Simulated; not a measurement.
The system is MnPt.

```
Pt Mn
1.0
     2.83000    0.00000    0.00000
     0.00000    2.83000    0.00000
     0.00000    0.00000    3.66000
Pt Mn
1 1
Cartesian
  1.4150 1.4150 1.8300
  0.0000 0.0000 0.0000
```

- Program: an electronic-structure code
- Task: relaxation of cell and atoms
- Functional: BLYP
- Potentials or basis: all-electron LAPW, scalar-relativistic
- Basis error allowed: 0.001 eV/atom
- k mesh: 9 × 9 × 7
- Occupations: fermi-dirac, width 0.05 eV
- Spin: collinear spin, ferromagnetic start
- Starting moments: [0.0, 4.0] μB

At the start: volume 14.66 Å³/atom.

Problem. How do energy, volume and symmetry change on relaxing?

Solution. Over 7 steps the energy falls by 72.9 meV/atom and the volume is 16.00 Å³/atom (+9.1 %); space group P4/mmm (No. 123, to 0.05 Å); moment 4.47 μB per cell.

The path:
| step | energy change (eV) | largest force (eV/Å) | volume (Å³) |
| --- | --- | --- | --- |
| 1 | 0.0000 | 0.0000 | 29.31 |
| 2 | -0.1129 | 0.0000 | 32.61 |
| 3 | -0.1397 | 0.0000 | 32.19 |
| 4 | -0.1448 | 0.0000 | 31.95 |
| 5 | -0.1457 | 0.0000 | 32.00 |
| 6 | -0.1457 | 0.0000 | 31.99 |
| 7 | -0.1458 | 0.0000 | 31.99 |

Final structure:
```
CELL_PARAMETERS angstrom
3.02326 0.00000 0.00000
0.00000 3.02326 0.00000
0.00000 0.00000 3.50004
ATOMIC_POSITIONS crystal
Pt 0.50000 0.50000 0.50000
Mn 0.00000 0.00000 0.00000
```

Timing: the BLYP cell relaxation behind this (2 atoms in its input) took 1.9 min of wall time on 2 threads of Arm Neoverse V2, with a peak memory of 0.61 GiB. The command was `dft run input.yaml --threads 2 --pin off --max-ram 6144MiB --backend cpu --events-out ev --progress --plain --runs-dir out`. The host was shared, so the time is rough. The program was a development build.
